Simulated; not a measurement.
# BN: from bands to localised orbitals, part 1 of 3

Aim: build maximally localised Wannier functions for BN from several sets of trial orbitals, and check spreads and centres, and how well the models interpolate the bands. The runs, in order: PBE, anion s p, 9×9×4; PBE, anion s p, 6×6×2; PBE, anion s p, 12×12×4; PBE, anion p, 9×9×4; r2SCAN, anion s p, 9×9×4; r2SCAN, anion p, 9×9×4; HSE06, anion s p, 9×9×4 (level, trial orbitals, Wannier mesh).

The COD entry's cell or inner coordinates are ideal or old and differ from later refinements, so a difference from it is no clean test against experiment.

Method: plane waves, PAW.

**Experimental background.**

Q: Is the gap direct or indirect, and at what energy does it appear?

A: In bulk crystals it is indirect. Photoluminescence at 8 K from crystals grown at high pressure and temperature shows phonon-assisted lines at 5.76, 5.79, 5.86 and 5.89 eV, which the authors take as proof of an indirect gap [3]. Reflectance of a bulk crystal at 10 K has a maximum at 6.1 eV, assigned to direct excitons [6]. A film laid down on sapphire by pulsed laser deposition absorbs most strongly near 214 nm at room temperature, and a Tauc plot was read as a direct gap of about 5.95 eV [8]. That reading is doubtful as a band gap, since the Tauc construction assumes band-to-band absorption without excitonic effects and the edge here is strongly excitonic. An exciton lies below the quasiparticle gap of its own kind, direct or indirect, by its binding energy, some tenths of an eV, and the phonon-assisted lines lie lower still by the energy of the emitted phonon.

Q: How wide are the valence bands?

A: Angle-resolved photoemission at 25 K, on a bulk-like flake exfoliated onto Nb-doped TiO₂, gives 6.8 eV for the π band and 19.4 eV for the π and σ bands together [5].

Q: What are the zone-centre phonon frequencies?

A: The high-frequency in-plane E₂g Raman mode lies at 1366.6 ± 0.2 cm⁻¹ as a mean over six bulk crystals [1], and at 1365.46 ± 0.04 cm⁻¹ in a floating-zone crystal of natural isotopic composition at 295 K [2]. The difference of 1.1 cm⁻¹ exceeds both stated errors and may come from spectrometer calibration. The interlayer shear mode of the same floating-zone crystal is at 51.78 ± 0.09 cm⁻¹ [2]. The infrared-active in-plane E₁u TO mode, fitted to room-temperature reflectance of three epitaxial films on sapphire between 8 and 60 nm thick, falls between 1367.15 and 1368.66 cm⁻¹ [7]; strain may contribute to this spread.

Q: How strongly do the layers bind?

A: Force microscopy on small mesas in ambient air at room temperature gives a cohesion energy of 0.326 ± 0.026 J/m² when the layers are pulled apart and 0.372 ± 0.015 J/m² when they are sheared [4]. The authors suggest that a little friction raises the shear result [4]. The first value is therefore the better one to set beside a calculated interlayer binding energy.

Q: What does pressure do?

A: Earlier work quoted in [3] found that the absorption edge moves down by 36 ± 1 meV/GPa up to 2.3 GPa. Other earlier measurements, also quoted there, show the high- and low-frequency E₂g modes rising by about 4 and 5 cm⁻¹/GPa between 0 and 11 GPa, and place the change to wurtzite BN near 13 GPa [3]. That pressure probably marks a kinetic onset on compression, so it is not a test of the enthalpy crossing between the two phases.

Sources

[1] "Raman Signature and Phonon Dispersion of Atomically Thin Boron Nitride" (2020, arXiv:2008.01656)
[2] "Growth of hexagonal BN crystals by traveling-solvent floating zone" (2024, arXiv:2412.17195)
[3] "Spontaneous emission of color centers at 4eV in hexagonal boron nitride under hydrostatic pressure" (2019, arXiv:1905.07985)
[4] "Direct measurements of interfacial adhesion in 2D materials and van der Waals heterostructures in ambient air" (2020, doi:10.1038/s41467-020-19411-7)
[5] "Electronic Structure of Exfoliated and Epitaxial Hexagonal Boron Nitride" (2018, arXiv:1807.11252)
[6] "Direct band-gap crossover in epitaxial monolayer boron nitride" (2019, doi:10.1038/s41467-019-10610-5)
[7] "Temperature induced giant shift of phonon energy in epitaxial boron nitride layers" (2022, arXiv:2204.12905)
[8] "Unidirectional domain growth of hexagonal boron nitride thin films" (2022, arXiv:2208.09469)

This is context; the session makes no direct comparison.

### Step 1. The system as given

Symmetry: P6_3/mmc, No. 194, hexagonal system. The conventional cell has a = 2.501 Å, b = 2.501 Å, c = 6.524 Å, α = 90.00°, β = 90.00°, γ = 120.00°. B (site symmetry -6m2) has 3 N at 1.44 Å in its first shell of neighbours. N (site symmetry -6m2) is surrounded by 3 B at 1.44 Å.

As a file:

```
B N
1.0
     2.50058    0.00000    0.00000
    -1.25029    2.16557    0.00000
     0.00000    0.00000    6.52364
B N
2 2
Direct
  0.33333 0.66667 0.25000
  0.66667 0.33333 0.75000
  0.33333 0.66667 0.75000
  0.66667 0.33333 0.25000
```

The cell was relaxed beforehand with r2SCAN+rVV10; those runs aren't shown.

### Step 2. PBE, anion s p, 9×9×4

input.yaml

```yaml
crystal:
  lattice:
    - [2.5005826042, 0.0, 0.0]
    - [-1.2502913021, 2.1655680595, 0.0]
    - [0.0, 0.0, 6.5236361402]
  atoms:
    - { symbol: B, position: [0.3333333333, 0.6666666667, 0.25] }
    - { symbol: B, position: [0.6666666667, 0.3333333333, 0.75] }
    - { symbol: "N", position: [0.3333333333, 0.6666666667, 0.75] }
    - { symbol: "N", position: [0.6666666667, 0.3333333333, 0.25] }
kpoints:
  mp_grid: { grid: [9, 9, 4] }
  band_path:
    path:
      - [[0.0, 0.0, 0.0], [0.5, 6.732600013104e-17, 0.0], [0.3333333333333, 0.3333333333333, 0.0], [0.0, 0.0, 0.0], [0.0, 0.0, 0.5], [0.5, 6.732600013104e-17, 0.5], [0.3333333333333, 0.3333333333333, 0.5], [0.0, 0.0, 0.5]]
      - [[0.5, 6.732600013104e-17, 0.5], [0.5, 6.732600013104e-17, 0.0]]
      - [[0.3333333333333, 0.3333333333333, 0.5], [0.3333333333333, 0.3333333333333, 0.0]]
    npoints: 10
hamiltonian:
  xc: pbe
scf:
  occupations: { method: fixed }
  n_extra_bands: 6
output:
  forces: false
  stress: false
  eigenvalues: true
  wannier:
    kmesh: [9, 9, 4]
    projections: [{ species: "N", l: s, shell: 2 }, { species: "N", l: p, shell: 2 }]
    minimise: true
    write_hr: true
    conv_tol: 1.0e-08
    max_iter: 3000
  write_density: true
  write_potential: true
  elf: true
  volumetric_format: npy
```

Run with:

```console
> dft run input.yaml --threads 4 --pin off --max-ram 3686MiB --backend cpu --events-out ev --progress --plain --runs-dir out
```

What it wrote:

```text
Warning: RAYON_NUM_THREADS=4 ignored (pool sized by the plan → 4); use --threads N
scf.n_extra_bands = 6 over 8 filled bands (N_el = 16.0): the run solves 14 bands
Engine: dft, aarch64-unknown-linux-gnu
Pseudopotentials: kind: paw
Pseudopotential: B, paw, valence charge 3, recommended cutoff 420 eV (normal), B.paw
Pseudopotential: N, paw, valence charge 5, recommended cutoff 420 eV (normal), N.paw
Functional definition: PBE
  parameter kappa = 0.804
  parameter beta = 0.06672455060314922
  exchange = pbe_x(kappa = kappa, mu = beta*pi^2/3)
  correlation = pbe_c(beta = beta)
Crystal: 4 atoms, lattice volume = 35.327 Å³
Basis set: ecut = 420 eV, 687 PW (Γ)
Bands: 14, of which v1, the nominal top of the filled ones, is band 8 counted from 1 (7 counted from 0)
Symmetry: 24 space group operations
Space group: P63/mmc (ITA 194), of the structure as read, at distance tolerance 3.3e-5 Å
k-points: 36 of 324
Non-local potential: B, projectors of the file, l = 0: 2, l = 1: 2, l = 2: 1
Non-local potential: N, projectors of the file, l = 0: 2, l = 1: 2, l = 2: 1
PAW form: soft (Blöchl's): semilocal exchange-correlation on the pseudo side does not see the compensation charge
PAW one-centre angular grid: B, 110 points (default); XC on 64 Gauss nodes
PAW one-centre angular grid: N, 110 points (default); XC on 64 Gauss nodes
Initial density: superposition of atomic densities (neutral atoms: chi_scale 0, normalization atom), corrected by the library's trained network
Initial wavefunctions: pseudopotential atomic-orbital guess
Functional: x = pbe(κ = 0.804, μ = 0.2195149727645171), c = pbe(β = 0.06672455060314922)
SCF iter   1: F=—  HF=-1084.790399 eV  |F-HF|=—  |Δ(HF+E_count)|=         —  Δρ=1.39e-3  dr2=1.57e-4  ethr=1.77e-3  ⟨swp⟩=4.8  Hψ=2333  notcnv=0  defer=129
preconditioner: auto → none  [insulator: Δε(μ)=4.387 eV  Ē_g=17.320 eV  n_scr=4 (ndim 8)  ℏωp=25.0 eV  f_vac=0.017  ε∞_Penn≈3.1]
SCF iter   2: F=—  HF=-1084.791481 eV  |F-HF|=—  |Δ(HF+E_count)|=   1.08e-3  Δρ=7.21e-4  dr2=3.49e-5  ethr=9.84e-7  ⟨swp⟩=2.0  Hψ=1138  notcnv=0  defer=144
SCF iter   3: F=—  HF=-1084.791836 eV  |F-HF|=—  |Δ(HF+E_count)|=   3.54e-4  Δρ=2.73e-4  dr2=1.31e-5  ethr=2.18e-7  ⟨swp⟩=2.0  Hψ=804  notcnv=0  defer=144
iter 4 did not close the SCF: its close was put off for the readings that it lacked (scf_convergence_deferred on its scf_iter line)
SCF iter   4: F=-1084.791858 eV  HF=-1084.791857 eV  |F-HF|=3.38e-7  |Δ(HF+E_count)|=   2.19e-5  Δρ=2.15e-5  dr2=6.78e-8  ethr=8.17e-8  ⟨swp⟩=2.0  Hψ=716  notcnv=0  defer=144
iter 5 did not close the SCF: its close was put off for the readings that it lacked (scf_convergence_deferred on its scf_iter line)
SCF iter   5: F=-1084.791858 eV  HF=-1084.791858 eV  |F-HF|=2.77e-8  |Δ(HF+E_count)|=   3.50e-7  Δρ=5.57e-6  dr2=4.80e-9  ethr=4.24e-10  ⟨swp⟩=2.1  Hψ=722  notcnv=0  defer=144
SCF iter   6: F=-1084.791858 eV  HF=-1084.791858 eV  |F-HF|=5.30e-10  |Δ(HF+E_count)|=   3.05e-8  Δρ=8.09e-7  dr2=8.77e-11  ethr=3.00e-11  ⟨swp⟩=6.5  Hψ=2490  notcnv=0
SCF 1 converged in 6 iterations: F = -1084.791858 eV  dr2 = 8.77e-11
NSCF: frozen V_eff on 93 k-points
NSCF: frozen V_eff on 40 k-points
the Wannier pass solved 40 of the 324 points of its mesh, and has the states at the others by symmetry: states obtained by the crystal's operations at points that were solved too leave a residual of 2.09e-13 eV (read by the count's bands and the next), within 4.76e-6 eV
SCF converged after 6 iterations
Free energy (F): -1084.791858 eV
Harris-Foulkes:  -1084.791858 eV  (|F-HF|=5.30e-10)
Internal energy: -1084.791858 eV  (E = F + TS)
E sigma→0 (E₀):  -1084.791858 eV
Fermi energy:    4.956710 eV
--- Per-component energies (eV) ---
  E_band       = -34.689714
  E_kinetic    = 367.435571
  E_local      = -676.313747  (includes V_loc(G=0)·N_el)
  E_nonlocal   = 115.765546
  E_hartree    = 216.613949
  E_xc         = -184.599313
  E_vxc        = -229.046117  (∫ρ·V_xc dr)
  E_paw        = -413.701984  (= ΣΔE_a)
  E_vpaw       = -45.759214  (= ΣTr[D̂ρ^β])
  E_aug_tail   = 0.000197  (compensation charges beyond the density's cutoff)
  E_ewald      = -509.992076
  E_smearing   = -0.000000  (= −TS)
  E_closure    = -0.000000  (closes the sum)
  Σ components = -1084.791858   (vs F -1084.791858, Δ=0.00e0)
--- Band table (eV; the first three rows and the last of 36) ---
  k-point 0: bands = ["-12.8818", "-12.5457", "-1.3547", "0.9545", "3.6325", "3.6325", "3.6769", "3.6769", "10.3365", "15.4972", "16.5591", "16.5591", "16.7007", "16.7007"]
  k-point 1: bands = ["-12.8354", "-12.5980", "-1.0747", "0.5333", "3.6391", "3.6391", "3.6699", "3.6699", "11.0732", "14.6194", "16.5796", "16.5796", "16.6798", "16.6798"]
  k-point 2: bands = ["-12.7197", "-12.7197", "-0.3364", "-0.3364", "3.6549", "3.6549", "3.6549", "3.6549", "12.8021", "12.8021", "16.6293", "16.6293", "16.6293", "16.6293"]
  k-point 35: bands = ["-9.0303", "-9.0303", "-2.9568", "-2.9568", "-2.1969", "-2.1969", "4.9567", "4.9567", "9.6085", "9.6085", "16.9857", "16.9857", "18.9546", "18.9546"]
Wannier search: line search 1 of at most 3000: gauge-dependent spread (as the search counts it) 2.6218238 Å², largest recent change 2.8e-1 Å² and fall left 1.3e-3 Å² against conv_tol 1.0e-8 Å², 0 stops escaped
```

It took 1.5 s on 4 threads of Arm Neoverse V2, shared host; peak memory 0.29 GiB.

wannier.win names the bands that the functions span: 1-8 (counted from 1; 8 are filled).

The head of wannier.spreads.toml:

```toml
omega_i_ang2 = 5.2091432865408365
omega_d_ang2 = 0.0512686219762865
omega_od_ang2 = 0.9970896949727379
omega_total_ang2 = 6.257501603489861
least_projectability = 0.8687310588757341
b_vectors_match_mmn = true
n_iter = 34
converged = true
rejected_fitted_steps = 1
```

The functions (centres in Å, on-site energies from the top of the filled bands):

| n | x | y | z | spread (Å²) | on-site (eV) | nearest atoms | distance (Å) |
| --- | --- | --- | --- | --- | --- | --- | --- |
| 1 | -0.449 | 1.184 | 4.964 | 0.615 | -8.463 | N3 | 0.52 |
| 2 | 1.700 | 0.981 | 1.702 | 0.615 | -8.463 | N4 | 0.52 |
| 3 | 0.000 | 1.444 | 4.677 | 1.285 | -3.334 | N3 | 0.22 |
| 4 | 0.449 | 1.184 | 4.964 | 0.615 | -8.463 | N3 | 0.52 |
| 5 | 0.000 | 1.963 | 4.964 | 0.615 | -8.463 | N3 | 0.52 |
| 6 | 1.250 | 0.722 | 1.416 | 1.285 | -3.334 | N4 | 0.22 |
| 7 | 0.801 | 0.981 | 1.702 | 0.615 | -8.463 | N4 | 0.52 |
| 8 | 1.250 | 0.203 | 1.702 | 0.615 | -8.463 | N4 | 0.52 |

The largest hoppings ⟨m, 0|H|n, R⟩, one of each Hermitian pair (signs follow the phases of the functions):

| m | n | R | distance (Å) | t (eV) |
| --- | --- | --- | --- | --- |
| 2 | 8 | 0 0 0 | 0.90 | 2.945 |
| 2 | 7 | 0 0 0 | 0.90 | 2.945 |
| 7 | 8 | 0 0 0 | 0.90 | -2.945 |
| 1 | 5 | 0 0 0 | 0.90 | -2.945 |
| 1 | 4 | 0 0 0 | 0.90 | -2.945 |
| 4 | 5 | 0 0 0 | 0.90 | -2.945 |
| 3 | 5 | 0 0 0 | 0.59 | 1.968 |
| 3 | 4 | 0 0 0 | 0.59 | 1.968 |

Interpolated bands at the corners of the path, eV from the top of the filled bands:

| point | e1 | e2 | e3 | e4 | e5 | e6 | e7 | e8 |
| --- | --- | --- | --- | --- | --- | --- | --- | --- |
| Γ | -17.89 | -17.56 | -6.37 | -4.06 | -1.38 | -1.38 | -1.34 | -1.34 |
| M | -14.67 | -14.59 | -8.97 | -8.90 | -4.21 | -4.13 | -1.56 | -0.45 |
| K | -14.04 | -14.04 | -8.06 | -7.88 | -7.20 | -7.20 | -0.15 | -0.15 |
| Γ | -17.89 | -17.56 | -6.37 | -4.06 | -1.38 | -1.38 | -1.34 | -1.34 |
| A | -17.73 | -17.73 | -5.35 | -5.35 | -1.36 | -1.36 | -1.36 | -1.36 |
| L | -14.63 | -14.63 | -8.94 | -8.94 | -4.17 | -4.17 | -0.98 | -0.98 |
| H | -14.04 | -14.04 | -7.97 | -7.97 | -7.21 | -7.21 | -0.06 | -0.06 |
| A | -17.73 | -17.73 | -5.35 | -5.35 | -1.36 | -1.36 | -1.36 | -1.36 |
| L | -14.63 | -14.63 | -8.94 | -8.94 | -4.17 | -4.17 | -0.98 | -0.98 |
| M | -14.67 | -14.59 | -8.97 | -8.90 | -4.21 | -4.13 | -1.56 | -0.45 |
| H | -14.04 | -14.04 | -7.97 | -7.97 | -7.21 | -7.21 | -0.06 | -0.06 |
| K | -14.04 | -14.04 | -8.06 | -7.88 | -7.20 | -7.20 | -0.15 | -0.15 |

Along the path each interpolated band stays within 0.00, 0.00, 0.00, 0.00, 0.00, 0.00, 0.01, 0.01 eV of the nearest computed level, from the lowest band up.

Density in a lattice plane of the grid's cell (edges 2.50 and 6.52 Å, at 0.333 of the third edge), which holds B and N.

Ten even steps from '0' (0.03 e/Å³) to '9' (3.64 e/Å³):
```
0000000000
0000000000
0000000000
2222211112
2222221012
2222211112
0000000000
0000000000
0000000000
0000000000
0000000000
0000000000
0000123321
2111358863
2112479985
2111358863
0000123321
0000000000
0000000000
0000000000
```
Columns run along the first of these edges and rows up along the second, over one cell in 10 and 20 even steps from the bottom left corner. Atoms in the plane (fractional): B at (0.67, 0.75), N at (0.67, 0.25).

ELF in the same plane.

Values, 12 rows by 6 columns:
```
0.25 0.28 0.26 0.22 0.18 0.21
0.65 0.60 0.64 0.46 0.16 0.45
0.77 0.67 0.75 0.42 0.01 0.42
0.66 0.61 0.65 0.46 0.16 0.46
0.25 0.27 0.26 0.22 0.18 0.21
0.02 0.02 0.02 0.03 0.04 0.03
0.25 0.11 0.26 0.51 0.59 0.51
0.66 0.29 0.65 0.80 0.77 0.80
0.78 0.33 0.76 0.63 0.09 0.66
0.65 0.29 0.64 0.79 0.73 0.79
0.25 0.12 0.26 0.51 0.59 0.51
0.02 0.02 0.02 0.03 0.03 0.03
```
Columns run along the first of these edges and rows up along the second, over one cell in 6 and 12 even steps from the bottom left corner. Atoms in the plane (fractional): B at (0.67, 0.75), N at (0.67, 0.25).

Both are smooth fields of the valence electrons: close to the nuclei they are not physical.

Outside the cores ELF peaks at 0.92 on the N–B line, 0.7 Å from N.

### Step 3. PBE, anion s p, 6×6×2

input.yaml: that of step 2 with these lines changed.

```diff
@@ -28,3 +28,3 @@
   wannier:
-    kmesh: [9, 9, 4]
+    kmesh: [6, 6, 2]
     projections: [{ species: "N", l: s, shell: 2 }, { species: "N", l: p, shell: 2 }]
```

Run with:

```console
> dft run input.yaml --threads 4 --pin off --max-ram 3686MiB --backend cpu --events-out ev --progress --plain --runs-dir out
```

What it wrote (excerpt; [...] marks lines left out):

```text
Warning: RAYON_NUM_THREADS=4 ignored (pool sized by the plan → 4); use --threads N
scf.n_extra_bands = 6 over 8 filled bands (N_el = 16.0): the run solves 14 bands
[...]
Pseudopotentials: kind: paw
Pseudopotential: B, paw, valence charge 3, recommended cutoff 420 eV (normal), B.paw
Pseudopotential: N, paw, valence charge 5, recommended cutoff 420 eV (normal), N.paw
Functional definition: PBE
[...]
Crystal: 4 atoms, lattice volume = 35.327 Å³
[...]
SCF converged after 6 iterations
Free energy (F): -1084.791858 eV
[...]
E sigma→0 (E₀):  -1084.791858 eV
Fermi energy:    4.956710 eV
[...]
--- Band table (eV; the first three rows and the last of 36) ---
  k-point 0: bands = ["-12.8818", "-12.5457", "-1.3547", "0.9545", "3.6325", "3.6325", "3.6769", "3.6769", "10.3365", "15.4972", "16.5591", "16.5591", "16.7007", "16.7007"]
[...]
Wannier search: line search 1 of at most 3000: gauge-dependent spread (as the search counts it) 2.5432324 Å², largest recent change 2.3e-1 Å² and fall left 3.9e-3 Å² against conv_tol 1.0e-8 Å², 0 stops escaped
```

It took 0.87 s on 4 threads of Arm Neoverse V2, shared host; peak memory 0.28 GiB.

wannier.win names the bands that the functions span: 1-8 (counted from 1; 8 are filled).

The head of wannier.spreads.toml:

```toml
omega_i_ang2 = 4.969977255196241
omega_d_ang2 = 0.05211669648855234
omega_od_ang2 = 0.9811135769271914
omega_total_ang2 = 6.003207528611985
least_projectability = 0.8687310587281725
b_vectors_match_mmn = true
n_iter = 30
converged = true
rejected_fitted_steps = 0
```

The functions (centres in Å, on-site energies from the top of the filled bands):

| n | x | y | z | spread (Å²) | on-site (eV) | nearest atoms | distance (Å) |
| --- | --- | --- | --- | --- | --- | --- | --- |
| 1 | 0.454 | 1.182 | 4.955 | 0.591 | -8.541 | N3 | 0.53 |
| 2 | 0.796 | 0.984 | 1.693 | 0.591 | -8.541 | N4 | 0.53 |
| 3 | 0.000 | 1.444 | 4.698 | 1.229 | -3.099 | N3 | 0.20 |
| 4 | -0.454 | 1.182 | 4.955 | 0.591 | -8.541 | N3 | 0.53 |
| 5 | 0.000 | 1.968 | 4.955 | 0.591 | -8.541 | N3 | 0.53 |
| 6 | 1.250 | 0.722 | 1.436 | 1.229 | -3.099 | N4 | 0.20 |
| 7 | 1.704 | 0.984 | 1.693 | 0.591 | -8.541 | N4 | 0.53 |
| 8 | 1.250 | 0.197 | 1.693 | 0.591 | -8.541 | N4 | 0.53 |

Along the path each interpolated band stays within 0.00, 0.00, 0.01, 0.02, 0.02, 0.02, 0.05, 0.05 eV of the nearest computed level, from the lowest band up.

### Step 4. PBE, anion s p, 12×12×4

input.yaml: that of step 3 with these lines changed.

```diff
@@ -28,3 +28,3 @@
   wannier:
-    kmesh: [6, 6, 2]
+    kmesh: [12, 12, 4]
     projections: [{ species: "N", l: s, shell: 2 }, { species: "N", l: p, shell: 2 }]
```

Run with:

```console
> dft run input.yaml --threads 4 --pin off --max-ram 3686MiB --backend cpu --events-out ev --progress --plain --runs-dir out
```

What it wrote (excerpt; [...] marks lines left out):

```text
Warning: RAYON_NUM_THREADS=4 ignored (pool sized by the plan → 4); use --threads N
scf.n_extra_bands = 6 over 8 filled bands (N_el = 16.0): the run solves 14 bands
[...]
Pseudopotentials: kind: paw
Pseudopotential: B, paw, valence charge 3, recommended cutoff 420 eV (normal), B.paw
Pseudopotential: N, paw, valence charge 5, recommended cutoff 420 eV (normal), N.paw
Functional definition: PBE
[...]
Crystal: 4 atoms, lattice volume = 35.327 Å³
[...]
SCF converged after 6 iterations
Free energy (F): -1084.791858 eV
[...]
E sigma→0 (E₀):  -1084.791858 eV
Fermi energy:    4.956710 eV
[...]
--- Band table (eV; the first three rows and the last of 36) ---
  k-point 0: bands = ["-12.8818", "-12.5457", "-1.3547", "0.9545", "3.6325", "3.6325", "3.6769", "3.6769", "10.3365", "15.4972", "16.5591", "16.5591", "16.7007", "16.7007"]
[...]
Wannier search: line search 1 of at most 3000: gauge-dependent spread (as the search counts it) 2.6418194 Å², largest recent change 2.9e-1 Å² and fall left 9.5e-4 Å² against conv_tol 1.0e-8 Å², 0 stops escaped
```

Run time: 2.1 s. Hardware: 4 threads of Arm Neoverse V2, shared host; peak memory 0.33 GiB.

wannier.win names the bands that the functions span: 1-8 (counted from 1; 8 are filled).

The head of wannier.spreads.toml:

```toml
omega_i_ang2 = 5.279153650656383
omega_d_ang2 = 0.05158037617028116
omega_od_ang2 = 0.9954916552364731
omega_total_ang2 = 6.3262256820631375
least_projectability = 0.8687310588794549
b_vectors_match_mmn = true
n_iter = 30
converged = true
rejected_fitted_steps = 0
```

The functions (centres in Å, on-site energies from the top of the filled bands):

| n | x | y | z | spread (Å²) | on-site (eV) | nearest atoms | distance (Å) |
| --- | --- | --- | --- | --- | --- | --- | --- |
| 1 | -0.449 | 1.184 | 4.963 | 0.619 | -8.467 | N3 | 0.52 |
| 2 | 1.699 | 0.981 | 1.702 | 0.619 | -8.467 | N4 | 0.52 |
| 3 | 0.000 | 1.444 | 4.679 | 1.305 | -3.322 | N3 | 0.21 |
| 4 | 0.449 | 1.184 | 4.963 | 0.619 | -8.467 | N3 | 0.52 |
| 5 | 0.000 | 1.962 | 4.963 | 0.619 | -8.467 | N3 | 0.52 |
| 6 | 1.250 | 0.722 | 1.417 | 1.305 | -3.322 | N4 | 0.21 |
| 7 | 0.801 | 0.981 | 1.702 | 0.619 | -8.467 | N4 | 0.52 |
| 8 | 1.250 | 0.203 | 1.702 | 0.619 | -8.467 | N4 | 0.52 |

Along the path each interpolated band stays within 0.00, 0.00, 0.00, 0.00, 0.00, 0.00, 0.00, 0.00 eV of the nearest computed level, from the lowest band up.

(Continued in part 2 of 3.)
